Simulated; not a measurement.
# One structure, 4 elements: CdO, CdS, CdSe, CdTe

Plane-wave DFT with scalar-relativistic PAW potentials, cutoff 420 eV, Γ-centred meshes chosen by cell and gap, Gaussian smearing with energies taken to zero width. Every cell was relaxed (cell and atoms) in a run of its own, within the symmetry of its start. Functional: PBE.

All members share space group F-43m and the same sites; only the element on one set of sites changes (O, S, Se, Te). Members needn't be the stable form of their composition. Energies over the elements, where given, are against the elements' standard states in the same functional (H₂, N₂, O₂ and halogens uncorrected, Hg as a solid). The first member:

Space group F-43m (No. 216). a = 5.134 Å, b = 5.134 Å, c = 5.134 Å, α = 90.00°, β = 90.00°, γ = 90.00°
```csv
atom,site,symmetry,x,y,z
Cd,4a,-43m,0.0000,0.0000,0.0000
O,4d,-43m,0.2500,0.2500,0.7500
```

| compound | V (Å³/atom) | a (Å) | gap on mesh (eV) | energy over elements (eV/atom) |
| --- | --- | --- | --- | --- |
| CdO | 16.92 | 5.134 | 0.00 | -0.996 |
| CdS | 26.01 | 5.926 | 1.04 | -0.658 |
| CdTe | 36.25 | 6.619 | 0.58 | -0.464 |

Q: Predict the member with Se.

A: V (Å³/atom) 29.75, a (Å) 6.197, gap on mesh (eV) 0.49, energy over elements (eV/atom) -0.633. Interpolating linearly in period between S and Te would give 31.13 Å³/atom (4.7 % too large) and a gap of 0.81 eV, with -0.561 eV/atom over the elements. Over the whole series the volume grows at each step down the group; a gap opens only for S, Se, Te (gaps under about 0.1 eV aren't resolved; a zero can be real, or an error of the semilocal functional, which closes small gaps); binding against the elements weakens. Less electronegative, larger anions gain less from charge transfer and lattice energy, in line with the weaker binding.

Spin-orbit coupling is left out, which matters for the bands of heavy elements.

Time and hardware: 9 timed runs behind this (inputs of 2 to 32 atoms) took 2.8 to 73 s of wall time each (median 11 s), on 1 to 10 threads of various AMD EPYC, Arm Neoverse and Intel Xeon processors (where recorded). Launch command of the longest: `dft run input.yaml --threads 1 --pin off --max-ram 2560MiB --backend cpu --events-out ev --progress --plain --runs-dir out`. Some hosts were shared, and the program was a development build.
